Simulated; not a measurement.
# TaAl3: relaxing the structure by PAW and LAPW, part 2 of 2

Aim: relax TaAl3 (cell and atoms relaxed from the given volume) with PAW and LAPW. Both runs start alike, so that frozen cores can be judged against all electrons.

DFT PBE; a database cell (COD).

## 3. LAPW, all electrons

Contents of input.yaml:

```yaml
crystal:
  lattice:
    - [-1.9206, 1.9206, 4.2701]
    - [1.9206, -1.9206, 4.2701]
    - [1.9206, 1.9206, -4.2701]
  atoms:
    - { symbol: Ta, position: [0.5, 0.5, 0.0] }
    - { symbol: Al, position: [0.0, 0.0, 0.0] }
    - { symbol: Al, position: [0.75, 0.25, 0.5] }
    - { symbol: Al, position: [0.25, 0.75, 0.5] }
kpoints:
  mp_grid: { grid: [12, 12, 12] }
scf:
  occupations: { method: fermi_dirac, width: 0.05 }
hamiltonian:
  xc: pbe
  pseudopotentials: { kind: all_electron, lapw: { basis_error: 0.001 } }
output:
  forces: true
  stress: true
relax:
  f_tol: 0.005
  max_steps: 80
  cell: {}
```

Run with:

```
> dft run input.yaml --threads 1 --pin off --max-ram 3072MiB --backend cpu --events-out ev --progress --plain --runs-dir out
```

Standard output:

```text
The last accepted step is kept in <dir> (removed where the run ends without a failure and the disk answers)
LAPW: plane waves up to 7.996 Å⁻¹, error target 1.0e-3 eV per atom; small_component_spin mean_spin; Al in spheres of 1.164 Å, 11 of its electrons in bands, Dirac shells []; Ta in spheres of 1.471 Å, 37 of its electrons in bands, Dirac shells []
Engine: dft
Pseudopotentials: kind: all_electron
Pseudopotential: Ta, LAPW, valence charge 37, Koelling and Harmon's equation, gaussian nucleus
Pseudopotential: Al, LAPW, valence charge 11, Koelling and Harmon's equation, gaussian nucleus
Functional definition: PBE
  parameter kappa = 0.804
  parameter beta = 0.06672455060314922
  exchange = pbe_x(kappa = kappa, mu = beta*pi^2/3)
  correlation = pbe_c(beta = beta)
Crystal: 4 atoms, lattice volume = 63.005 Å³
Basis set: ecut = 243.598015698965 eV, 551 PW (Γ), FFT grids on a1+a3, a2+a3, a3, exchange–correlation at level 2
Bands: 42, of which v1, the nominal top of the filled ones, is band 35 counted from 1 (34 counted from 0)
Symmetry: 16 space group operations
Space group: I4/mmm (ITA 139), of the structure as read, at distance tolerance 4.0e-5 Å
k-points: 163 of 1728
Non-local potential: Ta, projectors of the file, none
Non-local potential: Al, projectors of the file, none
Initial density: superposition of atomic densities (chi_scale 0.1, normalization cell, long waves kept (reshape's long-wave potential 0.00 eV rms))
Initial wavefunctions: plane waves of lowest kinetic energy (no species holds an atomic orbital)
Functional: x = pbe(κ = 0.804, μ = 0.2195149727645171), c = pbe(β = 0.06672455060314922)
iter 1 solved again at ethr=5.10e-4 eV; its pass at ethr=1.00e-1 eV (dr2=3.57e-1 eV) is discarded
SCF iter   1: F=—  HF=-444393.152113 eV  |F-HF|=—  |Δ(HF+E_count)|=         —  Δρ=2.50e-2  dr2=3.58e-1  ethr=5.10e-4  ⟨swp⟩=2.2  Hψ=44900  notcnv=0
preconditioner: auto → Kerker (q_TF=auto, 2.777 Å⁻¹)  [metal: Δε(μ)=0.015 eV  Ē_g=14.803 eV  σ=0.050 eV  W_gap=0.07  n_scr=30 (ndim 8)  ℏωp=24.8 eV  f_vac=0.000  D(μ)=0.66/eV (n_scr^D=0)]
SCF iter   2: F=—  HF=-444393.030685 eV  |F-HF|=—  |Δ(HF+E_count)|=   1.21e-1  Δρ=1.77e-2  dr2=2.87e-1  ethr=5.10e-4  ⟨swp⟩=2.0  Hψ=20526  notcnv=0
SCF iter   3: F=—  HF=-444392.971010 eV  |F-HF|=—  |Δ(HF+E_count)|=   5.97e-2  Δρ=1.03e-2  dr2=7.32e-2  ethr=4.10e-4  ⟨swp⟩=2.0  Hψ=20533  notcnv=0
SCF iter   4: F=—  HF=-444392.944384 eV  |F-HF|=—  |Δ(HF+E_count)|=   2.66e-2  Δρ=3.35e-3  dr2=8.39e-3  ethr=1.05e-4  ⟨swp⟩=2.0  Hψ=19490  notcnv=0
SCF iter   5: F=—  HF=-444392.946288 eV  |F-HF|=—  |Δ(HF+E_count)|=         —  Δρ=1.04e-3  dr2=8.77e-4  ethr=1.20e-5  ⟨swp⟩=2.0  Hψ=19435  notcnv=0
the basis was enlarged: its passes take 552.9 KiB over the memory plan, 1 of 1 planned eigensolver slots
iter 6 solved again at ethr=9.65e-8 eV; its pass at ethr=1.25e-6 eV (dr2=6.75e-5 eV) is discarded
SCF iter   6: F=—  HF=-444392.943577 eV  |F-HF|=—  |Δ(HF+E_count)|=   2.71e-3  Δρ=3.47e-4  dr2=6.76e-5  ethr=9.65e-8  ⟨swp⟩=2.0  Hψ=33493  notcnv=0
SCF iter   7: F=—  HF=-444392.943575 eV  |F-HF|=—  |Δ(HF+E_count)|=   1.18e-6  Δρ=1.42e-4  dr2=1.35e-5  ethr=9.65e-8  ⟨swp⟩=2.0  Hψ=19433  notcnv=0
SCF iter   8: F=—  HF=-444392.943576 eV  |F-HF|=—  |Δ(HF+E_count)|=   5.98e-7  Δρ=4.62e-5  dr2=3.27e-6  ethr=1.92e-8  ⟨swp⟩=2.0  Hψ=19433  notcnv=0
SCF iter   9: F=—  HF=-444392.943575 eV  |F-HF|=—  |Δ(HF+E_count)|=   8.22e-7  Δρ=1.40e-5  dr2=1.80e-7  ethr=4.67e-9  ⟨swp⟩=2.0  Hψ=19433  notcnv=0
SCF iter  10: F=-444392.943575 eV  HF=-444392.943575 eV  |F-HF|=4.37e-9  |Δ(HF+E_count)|=   1.22e-9  Δρ=2.95e-6  dr2=7.76e-9  ethr=2.58e-10  ⟨swp⟩=2.0  Hψ=19433  notcnv=0
SCF 1 converged in 10 iterations: F = -444392.943575 eV  dr2 = 7.76e-9
relax step   1: F+E_penalty+E_count = -444392.94357524 eV  Δ(F+E_penalty+E_count) = +0.000e0 eV  max|allowed force component| = 2.602e-18 eV/Å  Δτ_max = 0.0000 Å  P = +1.555 GPa  Ω = 63.005 Å³  (10 SCF iters, accepted)
Crystal: 4 atoms, lattice volume = 64.267 Å³
Basis set: ecut = 240.39776856563523 eV, 551 PW (Γ), FFT grids on a1+a3, a2+a3, a3, exchange–correlation at level 2
Initial density: handed on by an earlier stage of this run
Initial wavefunctions: those handed on with the density
iter 1 solved again at ethr=4.81e-7 eV; its pass at ethr=1.00e-1 eV (dr2=3.37e-4 eV) is discarded
SCF iter   1: F=—  HF=-444392.945443 eV  |F-HF|=—  |Δ(HF+E_count)|=         —  Δρ=4.73e-4  dr2=3.36e-4  ethr=4.81e-7  ⟨swp⟩=4.0  Hψ=36384  notcnv=0
preconditioner: auto → Kerker (q_TF=auto, 2.767 Å⁻¹)  [metal: Δε(μ)=0.024 eV  Ē_g=15.131 eV  σ=0.050 eV  W_gap=0.12  n_scr=30 (ndim 8)  ℏωp=24.5 eV  f_vac=0.000  D(μ)=0.68/eV (n_scr^D=0)]
iter 2 solved again at ethr=2.24e-8 eV; its pass at ethr=4.80e-7 eV (dr2=1.57e-5 eV) is discarded
SCF iter   2: F=—  HF=-444392.945311 eV  |F-HF|=—  |Δ(HF+E_count)|=   1.31e-4  Δρ=1.31e-4  dr2=1.56e-5  ethr=2.24e-8  ⟨swp⟩=2.0  Hψ=33506  notcnv=0
SCF iter   3: F=—  HF=-444392.945308 eV  |F-HF|=—  |Δ(HF+E_count)|=   3.34e-6  Δρ=1.12e-4  dr2=1.64e-5  ethr=2.23e-8  ⟨swp⟩=2.0  Hψ=19436  notcnv=0
SCF iter   4: F=—  HF=-444392.945306 eV  |F-HF|=—  |Δ(HF+E_count)|=   1.71e-6  Δρ=5.48e-5  dr2=3.37e-6  ethr=2.23e-8  ⟨swp⟩=2.0  Hψ=19436  notcnv=0
SCF iter   5: F=—  HF=-444392.945305 eV  |F-HF|=—  |Δ(HF+E_count)|=   1.59e-6  Δρ=2.44e-5  dr2=7.80e-7  ethr=4.82e-9  ⟨swp⟩=2.0  Hψ=19436  notcnv=0
SCF iter   6: F=-444392.945305 eV  HF=-444392.945305 eV  |F-HF|=4.17e-8  |Δ(HF+E_count)|=   4.17e-8  Δρ=7.04e-6  dr2=6.93e-8  ethr=1.11e-9  ⟨swp⟩=2.0  Hψ=19440  notcnv=0
SCF 2 converged in 6 iterations: F = -444392.945305 eV  dr2 = 6.93e-8
relax step   2: F+E_penalty+E_count = -444392.94530452 eV  Δ(F+E_penalty+E_count) = -1.729e-3 eV  max|allowed force component| = 4.770e-18 eV/Å  Δτ_max = 0.0000 Å  P = -1.067 GPa  Ω = 64.267 Å³  (6 SCF iters, accepted)
Crystal: 4 atoms, lattice volume = 63.745 Å³
Basis set: ecut = 241.7087308837272 eV, 551 PW (Γ), FFT grids on a1+a3, a2+a3, a3, exchange–correlation at level 2
iter 1 solved again at ethr=8.21e-8 eV; its pass at ethr=1.00e-1 eV (dr2=5.74e-5 eV) is discarded
SCF iter   1: F=—  HF=-444392.947173 eV  |F-HF|=—  |Δ(HF+E_count)|=         —  Δρ=2.30e-4  dr2=6.55e-5  ethr=8.21e-8  ⟨swp⟩=4.6  Hψ=38508  notcnv=0
preconditioner: auto → Kerker (q_TF=auto, 2.771 Å⁻¹)  [metal: Δε(μ)=0.024 eV  Ē_g=15.166 eV  σ=0.050 eV  W_gap=0.12  n_scr=30 (ndim 8)  ℏωp=24.6 eV  f_vac=0.000  D(μ)=0.67/eV (n_scr^D=0)]
SCF iter   2: F=—  HF=-444392.947150 eV  |F-HF|=—  |Δ(HF+E_count)|=   2.35e-5  Δρ=9.67e-5  dr2=1.08e-5  ethr=8.21e-8  ⟨swp⟩=2.0  Hψ=19441  notcnv=0
SCF iter   3: F=—  HF=-444392.947148 eV  |F-HF|=—  |Δ(HF+E_count)|=   1.80e-6  Δρ=7.18e-5  dr2=6.38e-6  ethr=1.54e-8  ⟨swp⟩=2.0  Hψ=19434  notcnv=0
SCF iter   4: F=—  HF=-444392.947147 eV  |F-HF|=—  |Δ(HF+E_count)|=   1.08e-6  Δρ=2.71e-5  dr2=1.04e-6  ethr=9.11e-9  ⟨swp⟩=2.0  Hψ=19434  notcnv=0
SCF iter   5: F=—  HF=-444392.947146 eV  |F-HF|=—  |Δ(HF+E_count)|=   7.48e-7  Δρ=1.11e-5  dr2=1.72e-7  ethr=1.49e-9  ⟨swp⟩=2.0  Hψ=19434  notcnv=0
iter 6 solved again at ethr=1.88e-11 eV; its pass at ethr=2.45e-10 eV (dr2=1.31e-8 eV) is discarded
SCF iter   6: F=-444392.947146 eV  HF=-444392.947146 eV  |F-HF|=7.63e-9  |Δ(HF+E_count)|=   3.38e-8  Δρ=3.51e-6  dr2=1.31e-8  ethr=1.88e-11  ⟨swp⟩=2.0  Hψ=33517  notcnv=0
SCF 3 converged in 6 iterations: F = -444392.947146 eV  dr2 = 1.31e-8
relax step   3: F+E_penalty+E_count = -444392.94714633 eV  Δ(F+E_penalty+E_count) = -1.842e-3 eV  max|allowed force component| = 1.735e-18 eV/Å  Δτ_max = 0.0000 Å  P = -0.020 GPa  Ω = 63.745 Å³  (6 SCF iters, accepted)
iter 1 solved again at ethr=1.08e-11 eV; its pass at ethr=1.00e-1 eV (dr2=7.57e-9 eV) is discarded
SCF iter   1: F=—  HF=-444392.947145 eV  |F-HF|=—  |Δ(HF+E_count)|=         —  Δρ=2.80e-6  dr2=7.57e-9  ethr=1.08e-11  ⟨swp⟩=5.7  Hψ=41566  notcnv=1  trunc=25  reapply=54
preconditioner: auto → Kerker (q_TF=auto, 2.771 Å⁻¹)  [metal: Δε(μ)=0.024 eV  Ē_g=15.163 eV  σ=0.050 eV  W_gap=0.12  n_scr=30 (ndim 8)  ℏωp=24.6 eV  f_vac=0.000  D(μ)=0.67/eV (n_scr^D=0)]
SCF iter   2: F=-444392.947145 eV  HF=-444392.947145 eV  |F-HF|=0.00e0  |Δ(HF+E_count)|=   1.15e-8  Δρ=1.48e-6  dr2=1.61e-9  ethr=1.08e-11  ⟨swp⟩=2.1  Hψ=19451  notcnv=0
SCF 4 converged in 2 iterations: F = -444392.947145 eV  dr2 = 1.61e-9
relax step   4: F+E_penalty+E_count = -444392.94714497 eV  Δ(F+E_penalty+E_count) = +1.364e-6 eV  max|allowed force component| = 1.301e-18 eV/Å  Δτ_max = 0.0000 Å  P = -0.019 GPa  Ω = 63.745 Å³  stress off target by 4.64e-2 GPa  SCF on the basis re-selected at this cell (its energy is not comparable with the rows above)  (2 SCF iters)
basis re-selected at this cell: Δ(F+E_penalty+E_count) = +1.364e-6 eV, ΔP = +0.000 GPa vs the last step (what re-selecting the basis moved, after the strain that the cell walked since its last selection, with what the two solves' SCF thresholds leave and, on support functions, any second-order correction that the steps lacked; it is no measure of the basis error at this ecutwfc). This SCF's stress stands 4.64e-2 GPa from its target on what of the cell is left free (relax.cell.stress_tol is 5.00e-2 GPa) and its largest allowed force component is 1.30e-18 eV/Å (relax.f_tol is 5.00e-3 eV/Å): within both
SCF converged after 2 iterations
Free energy (F): -444392.947145 eV
Harris-Foulkes:  -444392.947145 eV  (|F-HF|=0.00e0)
Internal energy: -444392.941654 eV  (E = F + TS)
E sigma→0 (E₀):  -444392.944400 eV
Entropy (-TS):   -0.005491 eV (-1.373 meV/atom)
Fermi energy:    14.846461 eV
--- Per-component energies (eV) ---
  E_band       = -3577.826801
  E_kinetic    = 493797.647948
  E_xc         = -10147.411067
  E_electrostatic = -928043.178536  (all electrons and nuclei)
  E_smearing   = -0.005491  (= −TS)
  E_closure    = 0.000000  (closes the sum)
  E_atoms      = -444370.718327  (free atoms, spherical and without spin; not in F)
  Σ components = -444392.947145   (vs F -444392.947145, Δ=0.00e0)
  Basis errors (estimates in eV, not in F): energy 3.5e-4 per atom: plane waves 3.1e-4 (1.7e-4 summed), levels above the bands 1.4e-44, relativity 2.0e-8, radial functions 3.9e-5, core shells 5.1e-7; eigenvalues (radial functions only) 5.8e-7; not estimated: angular momenta, meshes, grids; target (lapw.basis_error) 1.0e-3; muffin-tin radii Al 1.168 Å, Ta 1.477 Å
--- Forces (eV/Å), atoms counted from 1 ---
  atom   1  Ta    -0.00000000     0.00000000     0.00000000
  atom   2  Al    -0.00000000     0.00000000     0.00000000
  atom   3  Al     0.00000000     0.00000000     0.00000000
  atom   4  Al     0.00000000     0.00000000     0.00000000
  max |Σ_I F_I| component: 2.60e-18 eV/Å
--- Stress (GPa, compression-positive) ---
       -0.046361       0.000000       0.000000
        0.000000      -0.046361       0.000000
        0.000000       0.000000       0.034494
  P = ⅓ Tr σ = -0.0194 GPa (-0.194 kbar)
--- Relaxed structure (3 steps of the walk, 3 accepted, 1 SCFs on fresh bases) ---
  F+E_penalty+E_count = -444392.94714497 eV   max|allowed force component| = 1.301e-18 eV/Å   (the final SCF, on the basis selected at the relaxed cell)
  cell:  # Å, volume = 63.7447 Å³
    - [-1.9291874356907632, 1.9291874356907632, 4.281886561770596]
    - [1.9291874356907632, -1.9291874356907632, 4.281886561770596]
    - [1.9291874356907632, 1.9291874356907632, -4.281886561770596]
  atoms:
    - { symbol: Ta, position: [0.5, 0.5, -1.48666396235697e-35] }
    - { symbol: Al, position: [2.1928771293073774e-36, -4.270322050471523e-36, -4.8963630149840157e-36] }
    - { symbol: Al, position: [0.75, 0.25000000000000006, 0.5] }
    - { symbol: Al, position: [0.25000000000000006, 0.75, 0.5] }
```

Wall time 3.6 min (1 thread of Intel Xeon Platinum 8259CL at 2.50GHz (Skylake/Cascade Lake), shared host); peak memory 1.1 GiB.

The steps of the relaxation:

```
step  energy from step 1 (eV/cell)  largest force component (eV/Å)  pressure (GPa)  volume (Å³)
   1                        0.0000                          0.0000            1.55        63.00
   2                       -0.0017                          0.0000           -1.07        64.27
   3                       -0.0036                          0.0000           -0.02        63.74
   4                       -0.0036                          0.0000           -0.02        63.74
```

Step 1 is the start. Step 4 repeats the geometry before on a plane-wave basis chosen anew for that cell, so the energy can jump there without any move; the table keeps such jumps.

| input's cell | before | after | change |
| --- | --- | --- | --- |
| a (Å) | 5.061 | 5.077 | +0.3 % |
| b (Å) | 5.061 | 5.077 | +0.3 % |
| c (Å) | 5.061 | 5.077 | +0.3 % |
| α (°) | 135.39 | 135.34 | -0.06° |
| β (°) | 135.39 | 135.34 | -0.06° |
| γ (°) | 64.92 | 65.01 | +0.09° |
| volume (Å³/atom) | 15.75 | 15.94 | +1.2 % |

## 4. Outcome

What follows sums up all 2 parts. Changes of volume or cell count from the first structure of part 1.

| quantity | value |
| --- | --- |
| PAW: cell | a = 5.078 Å, b = 5.078 Å, c = 5.078 Å, α = 135.33°, β = 135.33°, γ = 65.01° |
| PAW: volume | 15.946 Å³/atom |
| PAW: energy gained | 0.9 meV/atom |
| PAW: accepted moves | 2 |
| PAW: space group | I4/mmm → I4/mmm |
| LAPW: cell | a = 5.077 Å, b = 5.077 Å, c = 5.077 Å, α = 135.34°, β = 135.34°, γ = 65.01° |
| LAPW: volume | 15.936 Å³/atom |
| LAPW: energy gained | 0.9 meV/atom |
| LAPW: accepted moves | 2 |
| LAPW: space group | I4/mmm → I4/mmm |

What this shows: By PAW the volume changes by +1.2 % in 2 moves, and the energy falls by 0.9 meV/atom. PAW's final volume lies +0.06 % from LAPW's, and its energy gain differs from LAPW's by less than 0.1 meV/atom. LAPW took about 7 times as long as PAW (3.6 min against 31 s, on a shared host and with the outputs that each input asks for).
